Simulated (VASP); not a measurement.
Wanted: the native input for a VASP 6.6.1 run.

```
Task                   : relaxation of cell and atoms
Functional             : LDA
Potentials or basis    : VASP PAW LDA potentials, release 64 (Ba_sv, Sr_sv, Mg, W_sv, O)
Cutoff                 : 600 eV
k mesh                 : 6 × 6 × 6
Occupations            : gaussian, width 0.03 eV
Spin                   : no spin polarisation
Further INCAR settings : ALGO = Normal; EDIFF = 1e-06; IBRION = 2; EDIFFG = -0.01; NSW = 90; ISIF = 3
```

The structure of BaSrMgWO6 lies in POSCAR:

```
BaSrMgWO6
1.0
    0.0000000000      4.0680120000      4.0680120000
    4.0680120000      0.0000000000      4.0680120000
    4.0680120000      4.0680120000      0.0000000000
Ba Sr Mg W O
1 1 1 1 6
Direct
    0.2500000000      0.2500000000      0.2500000000
    0.7500000000      0.7500000000      0.7500000000
    0.5000000000      0.5000000000      0.5000000000
    0.0000000000      0.0000000000      0.0000000000
    0.2408480000      0.7591520000      0.2408480000
    0.2408480000      0.2408480000      0.7591520000
    0.7591520000      0.2408480000      0.2408480000
    0.7591520000      0.2408480000      0.7591520000
    0.7591520000      0.7591520000      0.2408480000
    0.2408480000      0.7591520000      0.7591520000
```

The cell comes from a database or a generator and needn't be the stable form of this composition.

The input as run:

INCAR

```
  PREC = Accurate
  ENCUT = 600
  EDIFF = 1E-6
  ISMEAR = 0
  SIGMA = 0.03
  LREAL = False
  LASPH = True
  NELM = 80
  ALGO = Normal
  ISIF = 3
  LWAVE = False
  LCHARG = False
  IBRION = 2
  NSW = 90
  EDIFFG = -0.01
  KPAR = 2
```

KPOINTS

```
regular mesh
0
Gamma
  6 6 6
```

Potentials or basis: VASP PAW LDA potentials, release 64 (Ba_sv, Sr_sv, Mg, W_sv, O).

Launch:

```console
$ cat potpaw_LDA.64/Ba_sv/POTCAR potpaw_LDA.64/Sr_sv/POTCAR potpaw_LDA.64/Mg/POTCAR potpaw_LDA.64/W_sv/POTCAR potpaw_LDA.64/O/POTCAR > POTCAR
$ mpirun -np 2 vasp_std > vasp.out
```

It gave:

```json
{
 "Relaxed volume": "12.39 Å³/atom",
 "Relaxed cell": "a = 5.596 Å, b = 5.596 Å, c = 5.596 Å, α = 60.00°, β = 60.00°, γ = 60.00°",
 "Space group after relaxing (to 0.05 Å)": "F-43m (No. 216)",
 "Energy gained by relaxing": "41.8 meV/atom",
 "Ionic steps": "14",
 "Pressure after relaxing": "0.0 GPa",
 "Largest force after relaxing": "0.003 eV/Å",
 "Band gap on the k mesh": "2.83 eV, indirect (least direct gap 2.92 eV)"
}
```

Caveat: spin-orbit coupling is left out, which moves the levels of the heavy elements.

Run time: 9.9 min on 2 MPI ranks on Intel(R) Xeon(R) Platinum 8175M CPU @ 2.50GHz (Skylake/Cascade Lake), with other jobs on the host, peak memory 0.36 GiB a rank.
